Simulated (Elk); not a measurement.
GaP: equation of state with LDA

**The experiment to reproduce.**

From “Phosphorous dimerization in GaP at high pressure”, 2017, arxiv:1709.06667, for a bulk crystal of GaP: bulk modulus 87.5 ± 0.6 GPa.

Crystal: GaP.

```
Ga P
1.0
     0.00000    2.72525    2.72525
     2.72525    0.00000    2.72525
     2.72525    2.72525    0.00000
Ga P
1 1
Direct
  0.00000 0.00000 0.00000
  0.75000 0.75000 0.75000
```

```
Program             : Elk 11.2.3 (patched build)
Task                : equation of state
Functional          : LDA
Potentials or basis : APW+lo converged
rgkmax              : 10
k mesh              : 8 × 8 × 8
Occupations         : fermi-dirac, width 0.05 eV
Spin                : no spin polarisation
```

```
Equilibrium volume                      : 19.60 Å³/atom
Bulk modulus                            : 90 GPa
Pressure derivative of the bulk modulus : 4.5
```

Energy against volume, from the lowest point:
| volume (Å³/atom) | energy (meV/atom) |
| --- | --- |
| 19.026 | 4.56 |
| 19.431 | 0.00 |
| 19.836 | 0.37 |
| 20.240 | 5.14 |
| 20.645 | 13.83 |
| 21.050 | 26.04 |
| 21.455 | 41.37 |

All runs of the series together: 17 min on 2 threads of Arm Neoverse V2, with other jobs on the host.

Measured bulk modulus of GaP: 87.5 GPa (“Phosphorous dimerization in GaP at high pressure”, 2017, arxiv:1709.06667). This calculation gives 90 GPa (+2.9 %). The fit is for a static lattice scaled at fixed shape and fixed fractional positions.

LDA usually gives volumes a few per cent too small.
